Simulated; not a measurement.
Input file:

```yaml
crystal:
  lattice:
    - [5.9506164706, 0.0, 0.0]
    - [-2.9753082353, 5.1533850317, 0.0]
    - [0.0, 0.0, 25.9385225033]
  atoms:
    - { symbol: O, position: [0.1666666667, 0.3333333333, 0.3084215764] }
    - { symbol: O, position: [0.1666666667, 0.8333333333, 0.3084215764] }
    - { symbol: O, position: [0.6666666667, 0.3333333333, 0.3084215764] }
    - { symbol: O, position: [0.6666666667, 0.8333333333, 0.3084215764] }
    - { symbol: Mg, position: [0.3333333333, 0.1666666667, 0.3552501689] }
    - { symbol: Mg, position: [0.3333333333, 0.6666666667, 0.3552501689] }
    - { symbol: Mg, position: [0.8333333333, 0.1666666667, 0.3552501689] }
    - { symbol: Mg, position: [0.8333333333, 0.6666666667, 0.3552501689] }
    - { symbol: O, position: [0.5, 0.5, 0.4020787614] }
    - { symbol: O, position: [0.5, 0.0, 0.4020787614] }
    - { symbol: O, position: [0.0, 0.5, 0.4020787614] }
    - { symbol: O, position: [0.0, 0.0, 0.4020787614] }
    - { symbol: Mg, position: [0.6666666667, 0.3333333333, 0.4452452954] }
    - { symbol: Mg, position: [0.6666666667, 0.8333333333, 0.4452452954] }
    - { symbol: Mg, position: [0.1666666667, 0.3333333333, 0.4452452954] }
    - { symbol: Mg, position: [0.1666666667, 0.8333333333, 0.4452452954] }
    - { symbol: O, position: [0.8333333333, 0.6666666667, 0.4976585188] }
    - { symbol: O, position: [0.8333333333, 0.1666666667, 0.4976585188] }
    - { symbol: O, position: [0.3333333333, 0.6666666667, 0.4976585188] }
    - { symbol: O, position: [0.3333333333, 0.1666666667, 0.4976585188] }
    - { symbol: Mg, position: [0.0, 0.5, 0.5414114299] }
    - { symbol: Mg, position: [0.0, 0.0, 0.5414114299] }
    - { symbol: Mg, position: [0.5, 0.5, 0.5414114299] }
    - { symbol: Mg, position: [0.5, 0.0, 0.5414114299] }
    - { symbol: F, position: [0.1868943824, 0.6308937009, 0.6827147751] }
    - { symbol: C, position: [0.1752200869, 0.8422334777, 0.6640282828] }
    - { symbol: F, position: [-0.0449893641, 0.8365344141, 0.6827147751] }
    - { symbol: F, position: [0.1666666667, 0.8333333333, 0.6108062845] }
    - { symbol: H, position: [0.3495415614, 1.0236717407, 0.6767583834] }
basis:
  ecutwfc: 420
kpoints:
  mp_grid: { grid: [3, 3, 1] }
hamiltonian:
  xc: pbe
  dispersion: d3bj
scf:
  occupations: { method: gaussian, width: 0.05 }
output:
  forces: true
  eigenvalues: true
relax:
  adjacent_minimum: "off"
  f_tol: 0.04
  max_steps: 100
  constraints: [{ sites: [0, 1, 2, 3, 4, 5, 6, 7, 8, 9, 10, 11] }]
efield:
  axis: 3
  dipole_correction: true
  ramp_width: 0.04
```

Run as
```bash
dft run input.yaml --threads 4 --pin off --max-ram 10240MiB --backend cpu --events-out ev --progress --plain --runs-dir out
```

These are results of DFT PBE+D3(BJ), scalar-relativistic, plane waves, PAW, not measurements.

Part of what the program printed, abridged:

```
Pseudopotentials: kind: paw
Pseudopotential: O, paw, valence charge 6, recommended cutoff 420 eV (normal)
Pseudopotential: Mg, paw, valence charge 10, recommended cutoff 420 eV (normal)
Pseudopotential: F, paw, valence charge 7, recommended cutoff 420 eV (normal)
Pseudopotential: C, paw, valence charge 4, recommended cutoff 420 eV (normal)
Pseudopotential: H, paw, valence charge 1, recommended cutoff 420 eV (normal)
Functional definition: PBE
Crystal: 29 atoms, lattice volume = 795.426 Å³
Basis set: ecut = 420 eV, 15519 PW (Γ), exchange–correlation on 80×80×360 points (8 copies of the dense FFT grid, shifted against one another)
Bands: 138, of which v1, the nominal top of the filled ones, is band 109 counted from 1 (108 counted from 0)
Symmetry: 1 space group operations
Space group: P1 (ITA 1), of the structure as read, at distance tolerance 9.3e-5 Å
k-points: 5 of 9 (time reversal used)
Initial density: superposition of atomic densities (neutral atoms: chi_scale 0, normalization atom), corrected by the library's trained network
Initial wavefunctions: pseudopotential atomic-orbital guess
Functional: x = pbe(κ = 0.804, μ = 0.21951497), c = pbe(β = 0.06672455)
SCF iter   1: F=—  HF=-32604.813527 eV  |F-HF|=—  |Δ(HF+E_count)|=         —  Δρ=2.09e-2  dr2=4.49e1  ethr=1.77e-3  p=0.646 e·Å  D=1.47e-1 V/Å  ΔV_dip=-3.81 eV  dr2_dipole=1.98e1  V_vac-E_F(+/−)=5.78/9.59 eV  ⟨swp⟩=9.6  Hψ=3651  notcnv=0  defer=77
efield: sawtooth ramp at fractional position 0.9756 (placed from the atoms, in the widest stretch of the axis that holds none; the zero of the levels goes with the place), width 0.0400; the density the first Hamiltonian is built on has a dipole p = 0.646 e·Å; the dipole correction subtracts the counter field D = 1.47e-1 V/Å, which shifts the + side's vacuum level by -3.81 eV against the − side's; the planar-averaged density in the ramp window peaks in size at 1.4e-5 e/Å³
SCF iter   2: F=—  HF=-32897.616891 eV  |F-HF|=—  |Δ(HF+E_count)|=    2.93e2  Δρ=2.95e-1  dr2=1.62e4  ethr=1.77e-3  p=4.071 e·Å  D=9.26e-1 V/Å  ΔV_dip=-24.02 eV  dr2_dipole=1.51e4  V_vac-E_F(+/−)=-5.63/18.40 eV  ⟨swp⟩=12.8  Hψ=3215  notcnv=0  defer=119  recentre
SCF iter   3: F=—  HF=-32604.003857 eV  |F-HF|=—  |Δ(HF+E_count)|=    2.94e2  Δρ=1.08e-2  dr2=1.66e1  ethr=1.77e-3  p=0.702 e·Å  D=1.60e-1 V/Å  ΔV_dip=-4.15 eV  dr2_dipole=7.96e0  V_vac-E_F(+/−)=5.49/9.63 eV  ⟨swp⟩=5.6  Hψ=2241  notcnv=0  defer=117
SCF iter   4: F=—  HF=-32603.552939 eV  |F-HF|=—  |Δ(HF+E_count)|=   4.51e-1  Δρ=4.85e-3  dr2=4.97e0  ethr=1.77e-3  p=0.593 e·Å  D=1.35e-1 V/Å  ΔV_dip=-3.50 eV  dr2_dipole=3.07e0  V_vac-E_F(+/−)=6.18/9.69 eV  ⟨swp⟩=2.4  Hψ=806  notcnv=0  defer=116
SCF iter   5: F=—  HF=-32603.880191 eV  |F-HF|=—  |Δ(HF+E_count)|=   3.27e-1  Δρ=1.57e-2  dr2=1.31e1  ethr=1.77e-3  p=0.501 e·Å  D=1.14e-1 V/Å  ΔV_dip=-2.96 eV  dr2_dipole=2.58e0  V_vac-E_F(+/−)=6.91/9.89 eV  ⟨swp⟩=2.2  Hψ=643  notcnv=0  defer=116
SCF iter   6: F=—  HF=-32603.539972 eV  |F-HF|=—  |Δ(HF+E_count)|=   3.40e-1  Δρ=7.89e-3  dr2=2.68e0  ethr=1.77e-3  p=0.501 e·Å  D=1.14e-1 V/Å  ΔV_dip=-2.96 eV  dr2_dipole=1.37e-1  V_vac-E_F(+/−)=6.98/9.96 eV  ⟨swp⟩=2.4  Hψ=869  notcnv=0  defer=110
SCF iter   7: F=—  HF=-32603.652351 eV  |F-HF|=—  |Δ(HF+E_count)|=   1.12e-1  Δρ=9.48e-3  dr2=9.60e0  ethr=1.23e-3  p=0.520 e·Å  D=1.18e-1 V/Å  ΔV_dip=-3.07 eV  dr2_dipole=5.51e0  V_vac-E_F(+/−)=6.88/9.96 eV  ⟨swp⟩=2.0  Hψ=859  notcnv=0  defer=110  recentre
SCF iter   8: F=—  HF=-32603.469235 eV  |F-HF|=—  |Δ(HF+E_count)|=   1.83e-1  Δρ=2.53e-3  dr2=4.27e-1  ethr=1.23e-3  p=0.530 e·Å  D=1.20e-1 V/Å  ΔV_dip=-3.12 eV  dr2_dipole=2.48e-1  V_vac-E_F(+/−)=6.88/10.02 eV  ⟨swp⟩=1.4  Hψ=764  notcnv=0  defer=110
SCF iter   9: F=—  HF=-32603.613070 eV  |F-HF|=—  |Δ(HF+E_count)|=   1.44e-1  Δρ=1.34e-2  dr2=1.19e1  ethr=1.96e-4  p=0.593 e·Å  D=1.35e-1 V/Å  ΔV_dip=-3.50 eV  dr2_dipole=2.66e0  V_vac-E_F(+/−)=6.56/10.07 eV  ⟨swp⟩=4.0  Hψ=925  notcnv=0  defer=112  recentre
SCF iter  10: F=—  HF=-32603.437968 eV  |F-HF|=—  |Δ(HF+E_count)|=   1.75e-1  Δρ=1.92e-3  dr2=5.50e-1  ethr=1.96e-4  p=0.557 e·Å  D=1.27e-1 V/Å  ΔV_dip=-3.29 eV  dr2_dipole=5.36e-1  V_vac-E_F(+/−)=6.72/10.03 eV  ⟨swp⟩=2.2  Hψ=774  notcnv=0  defer=112
SCF iter  11: F=—  HF=-32603.383437 eV  |F-HF|=—  |Δ(HF+E_count)|=   5.45e-2  Δρ=8.31e-3  dr2=6.06e0  ethr=1.96e-4  p=0.677 e·Å  D=1.54e-1 V/Å  ΔV_dip=-3.99 eV  dr2_dipole=3.47e0  V_vac-E_F(+/−)=6.04/10.05 eV  ⟨swp⟩=4.4  Hψ=700  notcnv=0  defer=112  recentre
SCF iter  12: F=—  HF=-32603.338165 eV  |F-HF|=—  |Δ(HF+E_count)|=   4.53e-2  Δρ=1.89e-3  dr2=2.05e-1  ethr=1.96e-4  p=0.700 e·Å  D=1.59e-1 V/Å  ΔV_dip=-4.13 eV  dr2_dipole=9.16e-2  V_vac-E_F(+/−)=5.96/10.11 eV  ⟨swp⟩=2.2  Hψ=823  notcnv=0  defer=114
SCF iter  13: F=—  HF=-32603.315361 eV  |F-HF|=—  |Δ(HF+E_count)|=   2.28e-2  Δρ=1.00e-2  dr2=9.30e0  ethr=9.38e-5  p=1.167 e·Å  D=2.65e-1 V/Å  ΔV_dip=-6.89 eV  dr2_dipole=3.48e0  V_vac-E_F(+/−)=3.27/10.16 eV  ⟨swp⟩=5.4  Hψ=1548  notcnv=0  defer=119  recentre
SCF iter  14: F=—  HF=-32603.246527 eV  |F-HF|=—  |Δ(HF+E_count)|=   6.88e-2  Δρ=2.30e-3  dr2=1.91e-1  ethr=9.38e-5  p=0.964 e·Å  D=2.19e-1 V/Å  ΔV_dip=-5.69 eV  dr2_dipole=1.46e-1  V_vac-E_F(+/−)=4.38/10.08 eV  ⟨swp⟩=3.4  Hψ=879  notcnv=0  defer=116
SCF iter  15: F=—  HF=-32603.218858 eV  |F-HF|=—  |Δ(HF+E_count)|=   2.77e-2  Δρ=3.42e-3  dr2=8.76e-1  ethr=8.76e-5  p=1.155 e·Å  D=2.63e-1 V/Å  ΔV_dip=-6.82 eV  dr2_dipole=2.66e-1  V_vac-E_F(+/−)=3.27/10.09 eV  ⟨swp⟩=3.4  Hψ=902  notcnv=0  defer=119  recentre
SCF iter  16: F=—  HF=-32603.212336 eV  |F-HF|=—  |Δ(HF+E_count)|=   6.52e-3  Δρ=2.40e-3  dr2=4.73e-1  ethr=8.76e-5  p=1.147 e·Å  D=2.61e-1 V/Å  ΔV_dip=-6.77 eV  dr2_dipole=1.30e-1  V_vac-E_F(+/−)=3.32/10.09 eV  ⟨swp⟩=2.4  Hψ=676  notcnv=0  defer=118
SCF iter  17: F=—  HF=-32603.205127 eV  |F-HF|=—  |Δ(HF+E_count)|=   7.21e-3  Δρ=2.30e-3  dr2=2.09e-2  ethr=8.76e-5  p=1.182 e·Å  D=2.69e-1 V/Å  ΔV_dip=-6.97 eV  dr2_dipole=6.00e-5  V_vac-E_F(+/−)=3.11/10.08 eV  ⟨swp⟩=2.0  Hψ=855  notcnv=0  defer=118
SCF iter  18: F=—  HF=-32603.203438 eV  |F-HF|=—  |Δ(HF+E_count)|=   1.69e-3  Δρ=1.08e-3  dr2=1.26e-2  ethr=9.60e-6  p=1.204 e·Å  D=2.74e-1 V/Å  ΔV_dip=-7.10 eV  dr2_dipole=5.24e-3  V_vac-E_F(+/−)=2.97/10.08 eV  ⟨swp⟩=2.2  Hψ=1055  notcnv=0  defer=118
SCF iter  19: F=—  HF=-32603.203401 eV  |F-HF|=—  |Δ(HF+E_count)|=   3.70e-5  Δρ=4.53e-4  dr2=1.26e-3  ethr=5.80e-6  p=1.215 e·Å  D=2.76e-1 V/Å  ΔV_dip=-7.17 eV  dr2_dipole=2.21e-4  V_vac-E_F(+/−)=2.91/10.07 eV  ⟨swp⟩=1.6  Hψ=575  notcnv=0  defer=118
   ...
efield: sawtooth ramp at fractional position 0.9756 (handed on by an earlier solve), width 0.0400; the density the first Hamiltonian is built on has a dipole p = 0.813 e·Å; the dipole correction subtracts the counter field D = 1.85e-1 V/Å, which shifts the + side's vacuum level by -4.80 eV against the − side's; the planar-averaged density in the ramp window peaks in size at 4.9e-6 e/Å³
SCF iter   2: F=—  HF=-32603.919105 eV  |F-HF|=—  |Δ(HF+E_count)|=   2.69e-4  Δρ=2.05e-4  dr2=1.99e-4  ethr=2.33e-7  p=0.817 e·Å  D=1.86e-1 V/Å  ΔV_dip=-4.82 eV  dr2_dipole=1.36e-5  V_vac-E_F(+/−)=5.25/10.07 eV  ⟨swp⟩=3.0  Hψ=1147  notcnv=0  defer=96
SCF iter   3: F=-32603.919029 eV  HF=-32603.919042 eV  |F-HF|=1.31e-5  |Δ(HF+E_count)|=   6.31e-5  Δρ=6.56e-5  dr2=1.75e-5  ethr=1.37e-8  p=0.815 e·Å  D=1.85e-1 V/Å  ΔV_dip=-4.81 eV  dr2_dipole=1.51e-7  V_vac-E_F(+/−)=5.26/10.07 eV  ⟨swp⟩=11.0  Hψ=3471  notcnv=0
SCF 31 converged in 3 iterations: F = -32603.919029 eV  dr2 = 1.75e-5
relax step  31: F+E_penalty+E_count = -32603.91902896 eV  Δ(F+E_penalty+E_count) = -8.074e-4 eV  max|allowed force component| = 4.068e-2 eV/Å  Δτ_max = 0.0062 Å  (3 SCF iters, dr2 threshold 2.98e-5 eV, accepted)
SCF iter   1: F=—  HF=-32603.918619 eV  |F-HF|=—  |Δ(HF+E_count)|=         —  Δρ=1.34e-3  dr2=2.47e-3  ethr=2.55e-5  p=0.815 e·Å  D=1.85e-1 V/Å  ΔV_dip=-4.81 eV  dr2_dipole=6.53e-5  V_vac-E_F(+/−)=5.26/10.07 eV  ⟨swp⟩=3.0  Hψ=1273  notcnv=0  defer=112
efield: sawtooth ramp at fractional position 0.9756 (handed on by an earlier solve), width 0.0400; the density the first Hamiltonian is built on has a dipole p = 0.815 e·Å; the dipole correction subtracts the counter field D = 1.85e-1 V/Å, which shifts the + side's vacuum level by -4.81 eV against the − side's; the planar-averaged density in the ramp window peaks in size at 4.7e-6 e/Å³
SCF iter   2: F=—  HF=-32603.918898 eV  |F-HF|=—  |Δ(HF+E_count)|=   2.79e-4  Δρ=2.33e-4  dr2=2.51e-4  ethr=1.14e-6  p=0.818 e·Å  D=1.86e-1 V/Å  ΔV_dip=-4.82 eV  dr2_dipole=7.64e-6  V_vac-E_F(+/−)=5.24/10.07 eV  ⟨swp⟩=3.0  Hψ=1031  notcnv=0  defer=112
SCF iter   3: F=—  HF=-32603.918892 eV  |F-HF|=—  |Δ(HF+E_count)|=   6.15e-6  Δρ=2.12e-4  dr2=2.06e-4  ethr=1.15e-7  p=0.817 e·Å  D=1.86e-1 V/Å  ΔV_dip=-4.82 eV  dr2_dipole=5.22e-7  V_vac-E_F(+/−)=5.25/10.07 eV  ⟨swp⟩=3.0  Hψ=977  notcnv=0  defer=112
SCF iter   4: F=—  HF=-32603.918840 eV  |F-HF|=—  |Δ(HF+E_count)|=   5.17e-5  Δρ=4.91e-5  dr2=1.07e-5  ethr=9.44e-8  p=0.817 e·Å  D=1.86e-1 V/Å  ΔV_dip=-4.82 eV  dr2_dipole=2.46e-7  V_vac-E_F(+/−)=5.25/10.07 eV  ⟨swp⟩=2.2  Hψ=813  notcnv=0  defer=112
SCF iter   5: F=—  HF=-32603.919223 eV  |F-HF|=—  |Δ(HF+E_count)|=   3.82e-4  Δρ=1.14e-5  dr2=1.37e-6  ethr=4.92e-9  p=0.817 e·Å  D=1.86e-1 V/Å  ΔV_dip=-4.82 eV  dr2_dipole=2.04e-7  V_vac-E_F(+/−)=5.25/10.07 eV  ⟨swp⟩=3.0  Hψ=974  notcnv=0  defer=112
SCF iter   6: F=—  HF=-32603.919223 eV  |F-HF|=—  |Δ(HF+E_count)|=   2.16e-7  Δρ=5.38e-6  dr2=3.55e-7  ethr=6.26e-10  p=0.817 e·Å  D=1.86e-1 V/Å  ΔV_dip=-4.82 eV  dr2_dipole=5.71e-8  V_vac-E_F(+/−)=5.25/10.07 eV  ⟨swp⟩=3.0  Hψ=935  notcnv=0  defer=112
SCF iter   7: F=-32603.919223 eV  HF=-32603.919223 eV  |F-HF|=1.19e-7  |Δ(HF+E_count)|=   2.07e-7  Δρ=2.69e-6  dr2=6.29e-8  ethr=4.59e-11  p=0.817 e·Å  D=1.86e-1 V/Å  ΔV_dip=-4.82 eV  dr2_dipole=1.52e-9  V_vac-E_F(+/−)=5.25/10.07 eV  ⟨swp⟩=14.6  Hψ=3422  notcnv=0
SCF 32 converged in 7 iterations: F = -32603.919223 eV  dr2 = 6.29e-8
relax step  32: F+E_penalty+E_count = -32603.91922347 eV  Δ(F+E_penalty+E_count) = -1.945e-4 eV  max|allowed force component| = 4.594e-3 eV/Å  Δτ_max = 0.0220 Å  (7 SCF iters, accepted)
SCF converged after 7 iterations
Free energy (F): -32603.919223 eV
Harris-Foulkes:  -32603.919223 eV  (|F-HF|=1.19e-7)
Internal energy: -32603.885248 eV  (E = F + TS)
E sigma→0 (E₀):  -32603.902236 eV
Entropy (-TS):   -0.033975 eV (-1.172 meV/atom)
Fermi energy:    -1.597959 eV
Dipole field:    D = 0.185822 V/Å  (p = 0.816836 e·Å, saw-weighted, corrected)
Work function:   Φ+ = 5.2470 eV   Φ− = 10.0670 eV
Levels:          The Fermi level and band energies are counted from a zero that moves with the ramp; work functions are not
--- Per-component energies (eV) ---
  E_band       = -6107.106100
  E_kinetic    = 3754.175542
  E_local      = -254884.095786  (includes V_loc(G=0)·N_el)
  E_nonlocal   = 1966.353053
  E_hartree    = 122972.372865
  E_xc         = -1539.805454
  E_vxc        = -1969.985805  (∫ρ·V_xc dr)
  E_paw        = -6097.517587  (= ΣΔE_a)
  E_vpaw       = -952.247637  (= ΣTr[D̂ρ^β])
  E_aug_tail   = 0.034063  (compensation charges beyond the density's cutoff)
  E_efield     = 0.075893  (sawtooth field / dipole correction)
  E_vefield    = 33.936317  (∫n·V_field dr)
  E_ewald      = 101229.679628
  E_disp       = -5.157464  (pairwise vdW)
  E_smearing   = -0.033975  (= −TS)
--- Forces (eV/Å), atoms counted from 1 ---
  atom   1  O     -0.00018335     0.00003133     1.29889180
  atom   2  O     -0.00008197    -0.00019376     1.29771671
  atom   3  O      0.00013464     0.00010604     1.29889755
  atom   4  O      0.00004998    -0.00003548     1.29543505
  atom   5  Mg     0.00054236    -0.00073021    -2.73758400
  atom   6  Mg     0.00139362     0.00187201    -2.73831844
  atom   7  Mg    -0.00055240    -0.00237646    -2.73700102
  atom   8  Mg    -0.00138822     0.00124669    -2.73771471
  atom   9  O      0.00024912     0.00994164     1.43765495
  atom  10  O      0.00595181    -0.00657347     1.43689562
  atom  11  O     -0.00074542     0.00295846     1.44647335
  atom  12  O     -0.00641012    -0.00721607     1.43969619
  atom  13  Mg     0.00001157    -0.00002825     0.00035588
  atom  14  Mg    -0.00006329    -0.00003979     0.00024600
  atom  15  Mg    -0.00000606     0.00019816    -0.00012705
  atom  16  Mg     0.00012687     0.00000236     0.00021172
  atom  17  O     -0.00004318     0.00012606    -0.00052025
  atom  18  O     -0.00000234    -0.00014719    -0.00033072
  atom  19  O      0.00019059     0.00001662    -0.00010755
  atom  20  O     -0.00003088    -0.00014731     0.00035447
  atom  21  Mg    -0.00010365    -0.00012502     0.00066291
  atom  22  Mg     0.00021273     0.00012494    -0.00020301
  atom  23  Mg     0.00003926    -0.00015211     0.00019604
  atom  24  Mg    -0.00013276     0.00017617    -0.00030021
  atom  25  F      0.00288463     0.00028204    -0.00459404
  atom  26  C      0.00207724     0.00234342     0.00144058
  atom  27  F      0.00038800     0.00079652     0.00292009
  atom  28  F     -0.00298886    -0.00208818    -0.00113890
  atom  29  H     -0.00161334    -0.00039125     0.00003780
--- Band table (eV; the first three rows and the last of 5) ---
  k-point 0: bands = ["-77.6183", "-77.6048", "-77.5987", "-77.5874", "-76.5740", "-76.5679", "-76.5640", "-76.5618", "-74.6422", "-74.6365", "-74.6363", "-74.6363", "-44.4086", "-44.4050", "-44.3975", "-44.3642", "-44.3605", "-44.3587", "-44.3507", "-44.3494", "-44.3427", "-44.3383", "-44.3363", "-44.3313", "-43.3651", "-43.3636", "-43.3605", "-43.3432", "-43.3325", "-43.3282", "-43.3257", "-43.3143", "-43.3139", "-43.3111", "-43.2979", "-43.2973", "-41.4375", "-41.4375", "-41.4375", "-41.4001", "-41.3873", "-41.3873", "-41.3872", "-41.3872", "-41.3872", "-41.3871", "-41.3726", "-41.3726", "-29.9396", "-27.7362", "-27.7195", "-21.5046", "-20.6167", "-20.6158", "-20.6119", "-20.3633", "-19.6 ...
  k-point 1: bands = ["-77.6181", "-77.6046", "-77.5990", "-77.5875", "-76.5735", "-76.5675", "-76.5648", "-76.5618", "-74.6408", "-74.6378", "-74.6364", "-74.6363", "-44.4026", "-44.3933", "-44.3869", "-44.3684", "-44.3637", "-44.3599", "-44.3569", "-44.3504", "-44.3480", "-44.3435", "-44.3382", "-44.3316", "-43.3575", "-43.3520", "-43.3472", "-43.3408", "-43.3325", "-43.3305", "-43.3259", "-43.3235", "-43.3189", "-43.3137", "-43.3106", "-43.3003", "-41.4290", "-41.4290", "-41.4214", "-41.3970", "-41.3958", "-41.3957", "-41.3904", "-41.3888", "-41.3872", "-41.3872", "-41.3836", "-41.3762", "-29.9394", "-27.7363", "-27.7198", "-21.2993", "-20.8561", "-20.6239", "-20.6219", "-20.1921", "-19.8 ...
  k-point 2: bands = ["-77.6180", "-77.6049", "-77.5987", "-77.5876", "-76.5733", "-76.5682", "-76.5638", "-76.5623", "-74.6408", "-74.6378", "-74.6364", "-74.6363", "-44.3985", "-44.3970", "-44.3885", "-44.3687", "-44.3638", "-44.3626", "-44.3506", "-44.3498", "-44.3476", "-44.3429", "-44.3415", "-44.3318", "-43.3557", "-43.3541", "-43.3471", "-43.3406", "-43.3340", "-43.3282", "-43.3269", "-43.3230", "-43.3207", "-43.3128", "-43.3089", "-43.3014", "-41.4290", "-41.4290", "-41.4214", "-41.3970", "-41.3958", "-41.3957", "-41.3904", "-41.3888", "-41.3873", "-41.3872", "-41.3835", "-41.3762", "-29.9389", "-27.7358", "-27.7214", "-21.2993", "-20.8561", "-20.6246", "-20.6213", "-20.1921", "-19.8 ...
  k-point 4: bands = ["-77.6181", "-77.6048", "-77.5988", "-77.5875", "-76.5734", "-76.5681", "-76.5640", "-76.5622", "-74.6408", "-74.6378", "-74.6364", "-74.6363", "-44.4011", "-44.3947", "-44.3876", "-44.3693", "-44.3634", "-44.3613", "-44.3535", "-44.3497", "-44.3483", "-44.3429", "-44.3399", "-44.3317", "-43.3563", "-43.3536", "-43.3471", "-43.3407", "-43.3338", "-43.3287", "-43.3266", "-43.3232", "-43.3202", "-43.3129", "-43.3093", "-43.3012", "-41.4290", "-41.4289", "-41.4214", "-41.3970", "-41.3958", "-41.3957", "-41.3904", "-41.3888", "-41.3873", "-41.3872", "-41.3836", "-41.3762", "-29.9390", "-27.7359", "-27.7211", "-21.2993", "-20.8561", "-20.6246", "-20.6213", "-20.1921", "-19.8 ...
--- Relaxed structure (32 steps of the walk, 30 accepted, 0 SCFs on fresh bases) ---
  F+E_penalty+E_count = -32603.91922347 eV   max|allowed force component| = 4.594e-3 eV/Å
  atoms:
    - { symbol: O, position: [0.16666666, 0.33333333, 0.30842157] }
    - { symbol: O, position: [0.16666666, 0.83333333, 0.30842157] }
    - { symbol: O, position: [0.66666666, 0.33333333, 0.30842157] }
    - { symbol: O, position: [0.66666666, 0.83333333, 0.30842157] }
    - { symbol: Mg, position: [0.33333333, 0.16666666, 0.35525016] }
    - { symbol: Mg, position: [0.33333333, 0.66666666, 0.35525016] }
    - { symbol: Mg, position: [0.83333333, 0.16666666, 0.35525016] }
    - { symbol: Mg, position: [0.83333333, 0.66666666, 0.35525016] }
    - { symbol: O, position: [0.5, 0.50000000, 0.40207876] }
    - { symbol: O, position: [0.5, 0.0, 0.40207876] }
    - { symbol: O, position: [0.0, 0.50000000, 0.40207876] }
    - { symbol: O, position: [0.0, 0.0, 0.40207876] }
    - { symbol: Mg, position: [0.66658601, 0.33329814, 0.44520211] }
    - { symbol: Mg, position: [0.66662207, 0.83330039, 0.44521072] }
    - { symbol: Mg, position: [0.16671340, 0.33332661, 0.44519024] }
    - { symbol: Mg, position: [0.16670970, 0.83338385, 0.44519446] }
    - { symbol: O, position: [0.83321302, 0.66653160, 0.49764657] }
    - { symbol: O, position: [0.83328532, 0.16671247, 0.49751720] }
    - { symbol: O, position: [0.33330807, 0.66660621, 0.49762400] }
    - { symbol: O, position: [0.33339417, 0.16672803, 0.49725013] }
    - { symbol: Mg, position: [-7.05733717e-5, 0.49982097, 0.54137689] }
    - { symbol: Mg, position: [0.00049446, 0.00043161, 0.54110040] }
    - { symbol: Mg, position: [0.49952093, 0.49927974, 0.54132170] }
    - { symbol: Mg, position: [0.49984780, 0.00032346, 0.54117824] }
    - { symbol: F, position: [0.37816436, 0.80998885, 0.69040127] }
    - { symbol: C, position: [0.19899583, 0.88162105, 0.69985388] }
    - { symbol: F, position: [0.19420185, 0.92010902, 0.75080458] }
    - { symbol: F, position: [-0.03611405, 0.68349693, 0.68551867] }
    - { symbol: H, position: [0.24536623, 1.05825439, 0.67806152] }
```

The relaxation met its thresholds.

It took 9.5 min on 4 threads of Arm Neoverse V2, on a shared host, peak memory 2.3 GiB.

Spin polarisation was left out, and a magnetic state may lie lower.